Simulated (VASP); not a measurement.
Input of a VASP 6.6.1 run:

File INCAR:

```
PREC     = Accurate       # precision mode
ENCUT    = 520            # plane-wave cutoff, eV
EDIFF    = 1E-7           # SCF threshold, eV
ISMEAR   = 0              # smearing method
SIGMA    = 0.1            # smearing width, eV
LREAL    = F              # projectors in reciprocal space
LASPH    = T              # aspherical terms in the spheres
NELM     = 60             # most SCF steps
ALGO     = Normal         # electronic algorithm
ISIF     = 3              # what is computed and relaxed
LWAVE    = F              # write WAVECAR
LCHARG   = F              # write CHGCAR
GGA      = PS             # functional
IVDW     = 12             # dispersion correction
IBRION   = 2              # ionic algorithm
NSW      = 80             # ionic steps
EDIFFG   = -0.002         # ionic threshold
KPAR     = 4
```

Contents of KPOINTS:

```
regular mesh
0
Gamma
  15 15 12
```

The input POSCAR:

```
NbB2                                    
1.0
    3.0718554699     -0.0000000000      0.0000000000
   -1.5359277349      2.6603048775     -0.0000000000
   -0.0000000000      0.0000000000      3.2574139574
  Nb              B             
     1     2
Direct
     0.0000000000000000    0.0000000000000000    0.0000000000000000
     0.3333333300000021    0.6666666699999979    0.5000000000000000
     0.6666666699999979    0.3333333300000021    0.5000000000000000
```

Potentials or basis: VASP PAW PBE potentials, release 64 (Nb_sv, B).

The run is started by

```sh
$ cat potpaw_PBE.64/Nb_sv/POTCAR potpaw_PBE.64/B/POTCAR > POTCAR
$ mpirun -np 4 vasp_std > vasp.out
```

**Question.** Predict the band gap on the k mesh.

**Answer.** None (metal or under the smearing width).

**Question.** Predict the dispersion energy per atom.

**Answer.** -0.421 eV.

Final structure:
```yaml
crystal:
  lattice:
    - [3.07186, 0.00000, 0.00000]
    - [-1.53593, 2.66030, 0.00000]
    - [0.00000, 0.00000, 3.25741]
  atoms:
    - { symbol: Nb, position: [0.00000, 0.00000, 0.00000] }
    - { symbol: B, position: [0.33333, 0.66667, 0.50000] }
    - { symbol: B, position: [0.66667, 0.33333, 0.50000] }
```

Caveat: the relaxation stopped at its first step, so nothing moved.

Timing: the PBEsol+D3(BJ) cell relaxation behind this (3 atoms in its input) took 13 s of wall time on 4 MPI ranks of Intel Xeon Platinum 8488C (Sapphire Rapids). The host was shared, so the time is rough.
